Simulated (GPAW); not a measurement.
# SnSe (Fm-3m) in GPAW: relaxation of cell and atoms with BLYP+D3(BJ)

Aim: the relaxation of cell and atoms of SnSe with BLYP+D3(BJ).

All numbers are computed with GPAW 26.7.0; they aren't measurements. Logs are shortened: lines on timing, memory, paths and dates and some standing lists are left out, and cuts for length are marked. The log counts tension as positive stress, the text compression.

**1. Starting point**

It takes space group Fm-3m (No. 225, cubic). The conventional cell has a = 6.020 Å, b = 6.020 Å, c = 6.020 Å, α = 90.00°, β = 90.00°, γ = 90.00°. Around Sn (site symmetry m-3m) lie 6 Se at 3.01 Å. Se (site symmetry m-3m) has 6 Sn at 3.01 Å as nearest neighbours.

Measurements of this composition are mostly on another form, of space group No. 62.

**2. Relaxation of cell and atoms, BLYP+D3(BJ)**

run.py reads:

```python
from ase.calculators.mixing import SumCalculator
from ase.filters import FrechetCellFilter
from ase.io import read, write
from ase.optimize import BFGS
from dftd3.ase import DFTD3
from gpaw import GPAW, PW, setup_paths

setup_paths.insert(0, '.')

atoms = read('SnSe.xyz')

calc = GPAW(mode=PW(600),
            xc='BLYP',
            kpts={'size': (8, 8, 8), 'gamma': True},
            occupations={'name': 'fermi-dirac', 'width': 0.05},
            nbands=19,
            convergence={'density': 1e-05, 'forces': 0.0001},
            eigensolver='davidson',
            maxiter=150,
            txt='gpaw.txt')
atoms.calc = SumCalculator([calc, DFTD3(method='blyp', damping='d3bj')])
opt = BFGS(FrechetCellFilter(atoms), trajectory='relax.traj', logfile='-')
done = opt.run(fmax=0.02, steps=100)
calc.write('gs.gpw')
write('result.traj', atoms)
print('Converged:', done)
print('Cell:', atoms.cell.cellpar().round(4))
print('Volume:', round(atoms.get_volume(), 4))
print(atoms.get_scaled_positions().round(5))
```

SnSe.xyz reads:

```xyz
2
Lattice="0.0000000000 3.0100000000 3.0100000000 3.0100000000 0.0000000000 3.0100000000 3.0100000000 3.0100000000 0.0000000000" Properties=species:S:1:pos:R:3 pbc="T T T"
Sn     0.0000000000      0.0000000000      0.0000000000
Se     3.0100000000      3.0100000000      3.0100000000
```

Potentials or basis: PAW data sets generated in the run's folder for this functional, pw.

Started as:

```
gpaw-setup -f BLYP Se Sn
OMP_NUM_THREADS=1 python run.py
```

gpaw.txt:

```text
__  _  _
 | _ |_)|_||  |
 |__||  | ||/\| - 26.7.0

Input parameters:
  mode=PW(ecut=600.0),
  convergence={'density': 1e-05, 'forces': 0.0001},
  eigensolver=Davidson(niter=2),
  kpts=MonkhorstPack(size=(8, 8, 8), gamma=True),
  maxiter=150,
  nbands=19,
  occupations=Occupations(name='fermi-dirac', width=0.05),
  xc=XC(name='BLYP')

Diagonalizing LCAO Hamiltonian
Converting LCAO to pw mode

                Se

       Sn

Atoms  # Å, Bohr magnetons
|   | symbol |        x |        y |        z |    initial magnetic moments |
|---|--------|----------|----------|----------|-----------------------------|
| 0 |     Sn | 0.000000 | 0.000000 | 0.000000 | ( 0.0000,  0.0000,  0.0000) |
| 1 |     Se | 3.010000 | 3.010000 | 3.010000 | ( 0.0000,  0.0000,  0.0000) |

Unit cell  # Å
| periodic |        x |        y |        z |  lengths |    angles |
|----------|----------|----------|----------|----------|-----------|
|      yes | 0.000000 | 3.010000 | 3.010000 | 4.256783 | 60.000000 |
|      yes | 3.010000 | 0.000000 | 3.010000 | 4.256783 | 60.000000 |
|      yes | 3.010000 | 3.010000 | 0.000000 | 4.256783 | 60.000000 |

Number of symmetries: 48
Symmetry operations  # r_c * U_cc + t_c -> r_c
|    | kind |            matrix            |
|----|------|------------------------------|
|  0 |  σ   |  1, 0, 0,  1, 0,-1,  1,-1, 0 |
|  1 |  C2  |  1, 0, 0,  1,-1, 0,  1, 0,-1 |
|  2 |  E   |  1, 0, 0,  0, 1, 0,  0, 0, 1 |
|  3 |  σ   |  1, 0, 0,  0, 0, 1,  0, 1, 0 |
|  4 |  C4  |  1, 0,-1,  1, 0, 0,  1,-1, 0 |
|  5 |  S6  |  1, 0,-1,  1,-1, 0,  1, 0, 0 |
|  6 |  σ   |  1, 0,-1,  0, 1,-1,  0, 0,-1 |
|  7 |  C3  |  1, 0,-1,  0, 0,-1,  0, 1,-1 |
|  8 |  S6  |  1,-1, 0,  1, 0, 0,  1, 0,-1 |
|  9 |  C4  |  1,-1, 0,  1, 0,-1,  1, 0, 0 |
| 10 |  C3  |  1,-1, 0,  0,-1, 1,  0,-1, 0 |
| 11 |  σ   |  1,-1, 0,  0,-1, 0,  0,-1, 1 |
| 12 |  σ   |  0, 1, 0,  1, 0, 0,  0, 0, 1 |
| 13 |  C4  |  0, 1, 0,  0, 1,-1, -1, 1, 0 |
[... 160 lines left out ...]
convergence criteria:
- Maximum integral of absolute [dens]ity change: 1e-05 electrons / valence electron
- Maximum change in the atomic [forces] across last 2 cycles: 0.0001 eV/Ang OR
Maximum error relative to the maximum force is below inf
- Maximum [total energy] change in last 3 cyles: 0.0005 eV / valence electron
- Maximum integral of absolute [eigenst]ate change: 4e-08 eV^2 / valence electron
maximum number of iterations: 150

SCF iterations
|iter     | |      energy | eigst |  dens |force |
|---------|-|-------------|-------|-------|------|
|iter:   1| |   -7.391770 | -0.25 |       |      |
|iter:   2| |   -7.339115 | -1.95 | -1.24 |      |
|iter:   3| |   -7.172790 | -2.18 | -1.29 |      |
|iter:   4| |   -7.174873 | -3.79 | -1.91 |      |
|iter:   5| |   -7.175691c| -4.37 | -2.26 |      |
|iter:   6| |   -7.175700c| -5.63 | -3.38 |      |
|iter:   7| |   -7.175702c| -6.83 | -3.81 |      |
|iter:   8| |   -7.175703c| -7.61c| -4.34 |      |
|iter:   9| |   -7.175703c| -8.38c| -5.21c|      |
|iter:  10| |   -7.175703c| -9.09c| -5.74c|-22.68c|

Converged in 10 steps
Energy contributions relative to reference atoms: (reference = -234142.921738)

Energy contributions:
  Kinetic:          18.359556
  Coulomb:         -18.042467
  Zero:              0.044189
  External:          0.000000
  Xc:               -7.536898
  Entropy:          -0.000165
  Spinorbit:         0.000000
  ----------------------------
  Free energy:      -7.175785
  Extrapolated:     -7.175703
[... 32 lines left out ...]
Stress tensor  # eV/Ang^3
|         x |         y |         z |
|-----------|-----------|-----------|
| -0.029240 |  0.000000 |  0.000000 |
|  0.000000 | -0.029240 |  0.000000 |
|  0.000000 |  0.000000 | -0.029240 |

Forces  # eV/Ang
|       x |       y |        z |
|---------|---------|----------|
| 0.00000 | 0.00000 | -0.00000 |  # Sn   0
| 0.00000 | 0.00000 | -0.00000 |  # Se   1

Interpolating wave functions to new cell

                Se

       Sn

Atoms  # Å, Bohr magnetons
|   | symbol |        x |        y |         z |    initial magnetic moments |
|---|--------|----------|----------|-----------|-----------------------------|
| 0 |     Sn | 0.000000 | 0.000000 | -0.000000 | ( 0.0000,  0.0000,  0.0000) |
| 1 |     Se | 3.008981 | 3.008981 |  3.008981 | ( 0.0000,  0.0000,  0.0000) |

Unit cell  # Å
| periodic |        x |        y |        z |  lengths |    angles |
|----------|----------|----------|----------|----------|-----------|
|      yes | 0.000000 | 3.008981 | 3.008981 | 4.255342 | 60.000000 |
|      yes | 3.008981 | 0.000000 | 3.008981 | 4.255342 | 60.000000 |
|      yes | 3.008981 | 3.008981 | 0.000000 | 4.255342 | 60.000000 |

Number of symmetries: 48
Symmetry operations  # r_c * U_cc + t_c -> r_c
|    | kind |            matrix            |
|----|------|------------------------------|
|  0 |  σ   |  1, 0, 0,  1, 0,-1,  1,-1, 0 |
|  1 |  C2  |  1, 0, 0,  1,-1, 0,  1, 0,-1 |
|  2 |  E   |  1, 0, 0,  0, 1, 0,  0, 0, 1 |
|  3 |  σ   |  1, 0, 0,  0, 0, 1,  0, 1, 0 |
|  4 |  C4  |  1, 0,-1,  1, 0, 0,  1,-1, 0 |
|  5 |  S6  |  1, 0,-1,  1,-1, 0,  1, 0, 0 |
|  6 |  σ   |  1, 0,-1,  0, 1,-1,  0, 0,-1 |
|  7 |  C3  |  1, 0,-1,  0, 0,-1,  0, 1,-1 |
|  8 |  S6  |  1,-1, 0,  1, 0, 0,  1, 0,-1 |
|  9 |  C4  |  1,-1, 0,  1, 0,-1,  1, 0, 0 |
| 10 |  C3  |  1,-1, 0,  0,-1, 1,  0,-1, 0 |
| 11 |  σ   |  1,-1, 0,  0,-1, 0,  0,-1, 1 |
| 12 |  σ   |  0, 1, 0,  1, 0, 0,  0, 0, 1 |
| 13 |  C4  |  0, 1, 0,  0, 1,-1, -1, 1, 0 |
[... 160 lines left out ...]
convergence criteria:
- Maximum integral of absolute [dens]ity change: 1e-05 electrons / valence electron
- Maximum change in the atomic [forces] across last 2 cycles: 0.0001 eV/Ang OR
Maximum error relative to the maximum force is below inf
- Maximum [total energy] change in last 3 cyles: 0.0005 eV / valence electron
- Maximum integral of absolute [eigenst]ate change: 4e-08 eV^2 / valence electron
maximum number of iterations: 150

SCF iterations
|iter     | |      energy | eigst |  dens |force |
|---------|-|-------------|-------|-------|------|
|iter:   1| |   -7.174118 |       |       |      |
|iter:   2| |   -7.174109 | -6.11 | -3.18 |      |
|iter:   3| |   -7.174067c| -5.84 | -3.22 |      |
|iter:   4| |   -7.174066c| -6.98 | -4.05 |      |
|iter:   5| |   -7.174066c| -7.22 | -4.39 |      |
|iter:   6| |   -7.174066c| -7.62c| -4.75 |      |
|iter:   7| |   -7.174066c| -8.41c| -5.36c|      |
|iter:   8| |   -7.174066c| -9.40c| -6.01c|-22.79c|

Converged in 8 steps
Energy contributions relative to reference atoms: (reference = -234142.921738)

Energy contributions:
  Kinetic:          18.440773
  Coulomb:         -18.108061
  Zero:              0.044250
  External:          0.000000
  Xc:               -7.550947
  Entropy:          -0.000161
  Spinorbit:         0.000000
  ----------------------------
  Free energy:      -7.174147
  Extrapolated:     -7.174066
[... 32 lines left out ...]
Stress tensor  # eV/Ang^3
|         x |         y |         z |
|-----------|-----------|-----------|
| -0.029618 |  0.000000 |  0.000000 |
|  0.000000 | -0.029618 |  0.000000 |
|  0.000000 |  0.000000 | -0.029618 |

Forces  # eV/Ang
|        x |        y |        z |
|----------|----------|----------|
| -0.00000 | -0.00000 | -0.00000 |  # Sn   0
| -0.00000 |  0.00000 |  0.00000 |  # Se   1

Interpolating wave functions to new cell

                Se

       Sn

Atoms  # Å, Bohr magnetons
|   | symbol |        x |        y |        z |    initial magnetic moments |
|---|--------|----------|----------|----------|-----------------------------|
| 0 |     Sn | 0.000000 | 0.000000 | 0.000000 | ( 0.0000,  0.0000,  0.0000) |
| 1 |     Se | 3.004386 | 3.004386 | 3.004386 | ( 0.0000,  0.0000,  0.0000) |

Unit cell  # Å
| periodic |         x |         y |         z |  lengths |    angles |
|----------|-----------|-----------|-----------|----------|-----------|
|      yes | -0.000000 |  3.004386 |  3.004386 | 4.248844 | 60.000000 |
|      yes |  3.004386 | -0.000000 |  3.004386 | 4.248844 | 60.000000 |
|      yes |  3.004386 |  3.004386 | -0.000000 | 4.248844 | 60.000000 |

Number of symmetries: 48
Symmetry operations  # r_c * U_cc + t_c -> r_c
|    | kind |            matrix            |
|----|------|------------------------------|
|  0 |  σ   |  1, 0, 0,  1, 0,-1,  1,-1, 0 |
|  1 |  C2  |  1, 0, 0,  1,-1, 0,  1, 0,-1 |
|  2 |  E   |  1, 0, 0,  0, 1, 0,  0, 0, 1 |
|  3 |  σ   |  1, 0, 0,  0, 0, 1,  0, 1, 0 |
|  4 |  C4  |  1, 0,-1,  1, 0, 0,  1,-1, 0 |
|  5 |  S6  |  1, 0,-1,  1,-1, 0,  1, 0, 0 |
|  6 |  σ   |  1, 0,-1,  0, 1,-1,  0, 0,-1 |
|  7 |  C3  |  1, 0,-1,  0, 0,-1,  0, 1,-1 |
|  8 |  S6  |  1,-1, 0,  1, 0, 0,  1, 0,-1 |
|  9 |  C4  |  1,-1, 0,  1, 0,-1,  1, 0, 0 |
| 10 |  C3  |  1,-1, 0,  0,-1, 1,  0,-1, 0 |
| 11 |  σ   |  1,-1, 0,  0,-1, 0,  0,-1, 1 |
| 12 |  σ   |  0, 1, 0,  1, 0, 0,  0, 0, 1 |
| 13 |  C4  |  0, 1, 0,  0, 1,-1, -1, 1, 0 |
[... 160 lines left out ...]
convergence criteria:
- Maximum integral of absolute [dens]ity change: 1e-05 electrons / valence electron
- Maximum change in the atomic [forces] across last 2 cycles: 0.0001 eV/Ang OR
Maximum error relative to the maximum force is below inf
- Maximum [total energy] change in last 3 cyles: 0.0005 eV / valence electron
- Maximum integral of absolute [eigenst]ate change: 4e-08 eV^2 / valence electron
maximum number of iterations: 150

SCF iterations
|iter     | |      energy | eigst |  dens |force |
|---------|-|-------------|-------|-------|------|
|iter:   1| |   -7.167543 |       |       |      |
|iter:   2| |   -7.167372 | -4.81 | -2.53 |      |
|iter:   3| |   -7.166474c| -4.53 | -2.57 |      |
|iter:   4| |   -7.166452c| -5.69 | -3.40 |      |
|iter:   5| |   -7.166454c| -5.92 | -3.75 |      |
|iter:   6| |   -7.166455c| -6.31 | -4.11 |      |
|iter:   7| |   -7.166456c| -7.12 | -4.71 |      |
|iter:   8| |   -7.166456c| -8.11c| -5.36c|      |
|iter:   9| |   -7.166456c| -8.60c| -5.87c|-23.24c|

Converged in 9 steps
Energy contributions relative to reference atoms: (reference = -234142.921738)
[... 44 lines left out ...]
Stress tensor  # eV/Ang^3
|         x |         y |         z |
|-----------|-----------|-----------|
| -0.031362 | -0.000000 |  0.000000 |
| -0.000000 | -0.031362 |  0.000000 |
|  0.000000 |  0.000000 | -0.031362 |

Forces  # eV/Ang
|        x |       y |       z |
|----------|---------|---------|
| -0.00000 | 0.00000 | 0.00000 |  # Sn   0
| -0.00000 | 0.00000 | 0.00000 |  # Se   1

# Writing to gs.gpw (mode='')
```

It took 44 s on 1 thread of Arm Neoverse V1, shared host; peak memory 0.23 GiB.

Results:

- Free energy: -8.8109 eV
- Relaxed volume: 27.12 Å³/atom
- Relaxed cell: a = 4.249 Å, b = 4.249 Å, c = 4.249 Å, α = 60.00°, β = 60.00°, γ = 60.00°
- Space group after relaxing (to 0.05 Å): Fm-3m (No. 225)
- Energy gained by relaxing: 0.1 meV/atom
- Ionic steps: 3
- Pressure after relaxing: 0.0 GPa
- Band gap on the k mesh: 0.41 eV, direct
- Dispersion energy per atom: -0.822 eV

The path:
```csv
step,energy change (eV),largest force (eV/Å),pressure (GPa),volume (Å³)
1,0.0000,0.0000,-0.28,54.54
2,-0.0001,0.0000,-0.23,54.49
3,-0.0002,0.0000,0.01,54.24
```

Final structure:
```xyz
2
Lattice="0.0000 3.0044 3.0044 3.0044 0.0000 3.0044 3.0044 3.0044 0.0000" Properties=species:S:1:pos:R:3 pbc="T T T"
Sn    0.0000    0.0000    0.0000
Se    3.0044    3.0044    3.0044
```

Caveat: the real-space grid changes only in steps as the cell moves; spin-orbit coupling is left out, which moves the levels of the heavy elements. A k mesh can miss the band edges.
